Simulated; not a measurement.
**Elastic constants of SiOs (Pm-3m), step by step**

```
Si Os
1.0
     2.93453    0.00000    0.00000
     0.00000    2.93453    0.00000
     0.00000    0.00000    2.93453
Si Os
1 1
Direct
  0.50000 0.50000 0.50000
  0.00000 0.00000 0.00000
```

The conventional cell has a = 2.935 Å, b = 2.935 Å, c = 2.935 Å, α = 90.00°, β = 90.00°, γ = 90.00°. Si (atom 1) has 8 Os at 2.54 Å as nearest neighbours. Os (atom 2) has 8 Si at 2.54 Å as nearest neighbours.

Unless marked otherwise, the numbers come from PBEsol, all-electron LAPW, scalar-relativistic. k mesh 14×14×14, Fermi-Dirac smearing of 0.100 eV, basis error target 0.5 meV/atom. The cell was relaxed by PAW under this functional. This phase needn't be the one found at ambient conditions.

The cell is cubic and carries a residual pressure of 0.02 GPa at this level. Each strain component that symmetry leaves independent is applied at ±0.005, the ions relax wherever a strain frees them, and the stress (tension positive, GPa) is read. Shears are engineering strains, γ = 2ε.

```
strain    size      σxx      σyy      σzz      σyz     σxz     σxy
    xx  -0.005  -3.0792  -0.8530  -0.8530   0.0000  0.0000  0.0000
    xx  +0.005   2.9162   0.7852   0.7852   0.0000  0.0000  0.0000
    yz  -0.005  -0.0290  -0.0320  -0.0320  -0.5194  0.0000  0.0000
    yz  +0.005  -0.0290  -0.0320  -0.0320   0.5194  0.0000  0.0000
```

A central difference gives one constant, for example C11 ≈ (2.9162 − (-3.0792))/(0.01) = 599.5 GPa; the program then imposes the crystal's symmetry on the whole matrix.

Problem. What are the independent elastic constants?

Solution. C11 = 599.5, C12 = 163.8, C44 = 103.9 GPa.

Problem. Do they meet the Born conditions?

Solution. C11 − C12 = 435.7, C11 + 2C12 = 927.2 and C44 = 103.9 GPa must all be positive, so the crystal is elastically stable; that says nothing yet of its phonons.

Problem. What moduli does a random aggregate of grains have?

Solution. B = (C11 + 2C12)/3 = 309.1 GPa. G_V = (C11 − C12 + 3C44)/5 = 149.5 and G_R = 5(C11 − C12)C44/(4C44 + 3(C11 − C12)) = 131.4, so G_H = 140.4 GPa. Then E = 9BG/(3B + G) = 365.9 GPa, ν = (3B − 2G)/(6B + 2G) = 0.303 and B/G = 2.20, on the ductile side of Pugh's 1.75 (a rule of thumb).

Problem. With the density of 14.346 g/cm³, how fast does sound travel, and what Debye temperature follows?

Solution. 

```json
{"direction": "[100]", "slow (m/s)": "2691", "middle (m/s)": "2691", "fast (m/s)": "6465"}
{"direction": "[110]", "slow (m/s)": "2691", "middle (m/s)": "3897", "fast (m/s)": "5818"}
{"direction": "[111]", "slow (m/s)": "3541", "middle (m/s)": "3541", "fast (m/s)": "5586"}
```

The mean of v⁻³ over directions and branches gives v_m = 3453 m/s and θ_D = (ħ/k_B) v_m (6π²n)^(1/3) = 441 K, n being atoms per volume. Young's modulus spans 280 to 529 GPa over directions, and the universal anisotropy index is 0.69.

Problem. How far do the constants move if PAW replaces LAPW in the same cell?

Solution. 

```json
{"constant": "C11", "LAPW (GPa)": "599.5", "PAW (GPa)": "600.6", "difference": "1.1"}
{"constant": "C12", "LAPW (GPa)": "163.8", "PAW (GPa)": "164.2", "difference": "0.4"}
{"constant": "C44", "LAPW (GPa)": "103.9", "PAW (GPa)": "104.0", "difference": "0.1"}
```

Limits of these numbers: responses of metals move with mesh and smearing; no spin-orbit coupling on heavy atoms; the frozen-core PAW files of the compared runs were fitted under PBE, their cores solved anew for this functional.

Timing: of two timed runs behind this (PBEsol elastic-constant; inputs of 2 atoms), the shorter needed 16 s of wall time and the longer 3.8 min, on one thread of Intel Xeon 6975P-C (Granite Rapids). Launch command: `dft run input.yaml --threads 1 --pin off --max-ram 2048MiB --backend cpu --events-out ev --progress --plain --runs-dir out`. The hosts were shared with other jobs. The program was a development build.
